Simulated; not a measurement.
# Ti5Ge3 — coordination and ⁴⁹Ti quadrupole coupling

Cell: an entry of the Crystallography Open Database (COD) whose atoms were relaxed with PBE, the cell held.

```cif
data_Ti5Ge3
_symmetry_space_group_name_H-M 'P6_3/mcm'
_symmetry_Int_Tables_number 193
_cell_length_a 7.5370
_cell_length_b 7.5370
_cell_length_c 5.2230
_cell_angle_alpha 90.000
_cell_angle_beta 90.000
_cell_angle_gamma 120.000
loop_
_atom_site_label
_atom_site_type_symbol
_atom_site_symmetry_multiplicity
_atom_site_Wyckoff_symbol
_atom_site_fract_x
_atom_site_fract_y
_atom_site_fract_z
Ti1 Ti 4 d 0.3333 0.6667 0.0000
Ti5 Ti 6 g 0.2498 0.0000 0.2500
Ge Ge 6 g 0.6102 0.0000 0.2500
```

One atom of each set is listed.

All values are calculated (DFT, PBE, plane waves and PAW, scalar-relativistic, 420 eV cutoff, Γ-centred 6×6×7 k-points, Fermi–Dirac smearing 0.05 eV), not measured.

Q(⁴⁹Ti) = 247.0 mb.

Task: Rank these Ti sites by |C_Q|, smallest first.
A. Ti1: 8 Ti at 2.61–3.16 Å, 6 Ge at 2.67 Å
B. Ti5: 5 Ge at 2.58–2.82 Å, 10 Ti at 3.16–3.26 Å

Result: A (10.3 MHz, η = 0.00), B (23.2 MHz, η = 0.09).

An axis of threefold or higher order runs through Ti1, so V_zz lies along it and η is zero.

The run finds no gap above 0.1 eV (a metal, or nearly one), so the gradients can move by 10 % or more with the k-mesh.

Time and hardware: the run behind this (16 atoms in its input) needed 46 s on 4 threads of Intel Xeon Platinum 8375C (Ice Lake), with a peak memory of 1.6 GiB. The command was `dft run input.yaml --threads 4 --pin off --max-ram 8192MiB --backend cpu --events-out ev --progress --plain --runs-dir out`. The host was shared, so the time is rough. The program was a development build.
